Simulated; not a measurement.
Structure: Na₃PS₄ (I-43m) from a database structure, at its r2SCAN minimum. It is cubic, I-43m (No. 217); conventional cell a = 6.972 Å, 21.18 Å³ an atom. Around Na lie 4 S at 2.85 Å; around P lie 4 S at 2.06 Å; around S lie 1 P at 2.06 Å and 3 Na at 2.85 Å.

```
Na P S
1.0
    -3.48617    3.48617    3.48617
     3.48617   -3.48617    3.48617
     3.48617    3.48617   -3.48617
Na P S
3 1 4
Direct
  0.00000 0.50000 0.50000
  0.50000 0.50000 0.00000
  0.50000 0.00000 0.50000
  0.00000 0.00000 0.00000
  0.34124 0.00000 0.00000
  0.65876 0.65876 0.65876
  0.00000 0.00000 0.34124
  0.00000 0.34124 0.00000
```

The questions ask for values computed with an electronic-structure code on this geometry. The values are computed, spin-unpolarised, and not measurements.

Given (6×6×6 mesh): The r2SCAN gap is direct at H: 2.69 eV.

**Question.** How does the gap change from r2SCAN to PBE (6×6×6)?

**Answer.** The PBE gap is direct at H: 2.29 eV. The gap differs by -0.40 eV from r2SCAN's.

**Question.** What does HSE06 give for the gap (4×4×4 mesh)?

**Answer.** With HSE06 the gap is 3.39 eV and direct, at H. The gap differs by +0.70 eV from r2SCAN's.

**Question.** How does the gap change from r2SCAN to PBE0 (4×4×4)?

**Answer.** The PBE0 gap is direct at H: 4.11 eV. The gap differs by +1.43 eV from r2SCAN's.

**Question.** Roughly how does the cost of the PBE0 run (4×4×4) compare with r2SCAN's (6×6×6)?

**Answer.** About 8 times as much (2.4 core-minutes against 18 core-seconds, on 4 threads of Arm Neoverse V2 (shared host)).

The meshes of the hybrids are coarse, so their gaps aren't converged to the digits shown.
